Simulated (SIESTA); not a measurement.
## MgTe under changes of volume

One of the cells (26.262 Å³/atom); the others are scaled copies at fixed shape and fractional positions:

```
Te Mg
1.0
     0.00000    2.97240    2.97240
     2.97240    0.00000    2.97240
     2.97240    2.97240    0.00000
Te Mg
1 1
Direct
  0.50000 0.50000 0.50000
  0.00000 0.00000 0.00000
```

The cell comes from a database or a generator and needn't be the stable form of this composition.

| Property | Result |
| --- | --- |
| Program | SIESTA 5.4.2 |
| Functional | PBEsol |
| Potentials or basis | PseudoDojo 0.4 standard (PBEsol files) |
| Basis | DZP (energy shift 0.003 Ry; two zetas on semicore shells) |
| Grid cutoff | 800 Ry |
| Energy shift | 0.003 Ry |
| k mesh | 8 × 8 × 8 |
| Occupations | fermi-dirac, width 0.05 eV |
| Spin | no spin polarisation |

| volume (Å³/atom) | energy over the lowest point (meV/atom) | pressure (GPa) | gap on the mesh (eV) |
| --- | --- | --- | --- |
| 24.686 | 18.50 | 3.8 | 0.36 |
| 25.211 | ? | ? | ? |
| 25.736 | 2.21 | 1.2 | 0.35 |
| 26.262 | 0.00 | 0.2 | 0.34 |
| 26.787 | 1.09 | -0.8 | 0.34 |
| 27.312 | 5.18 | -1.7 | 0.33 |
| 27.837 | 12.11 | -2.5 | 0.32 |

Question: What does the run at 25.211 Å³/atom give?

Answer: Energy over the lowest point 8.22 meV/atom; pressure 2.5 GPa; gap on the mesh 0.35 eV.

Worked out: A Birch-Murnaghan fit of order 3 (a polynomial in V^(-2/3)) to the other rows has its minimum at 26.34 Å³/atom with B0 = V·E''(V) = 51 GPa and B' = 4.4. It gives 8.27 meV/atom at 25.211 Å³/atom, against the run's 8.22, and -dE/dV = 2.5 GPa, against 2.5. 

Energies are extrapolated to zero smearing.

Caveats: spin-orbit coupling is left out, which moves the levels of the heavy elements; the basis of atomic orbitals isn't converged, which shifts pressures, moduli and gaps.

A mesh can miss the band edges.

Time and hardware: 6 timed runs behind this (PBEsol single point; inputs of 2 atoms) took 25 to 28 s of wall time each (median 26 s), on one thread of Arm Neoverse V1. Launch command of the longest: `siesta < MgTe.fdf > MgTe.out 2>&1`. The hosts were shared with other jobs, which can slow a run.
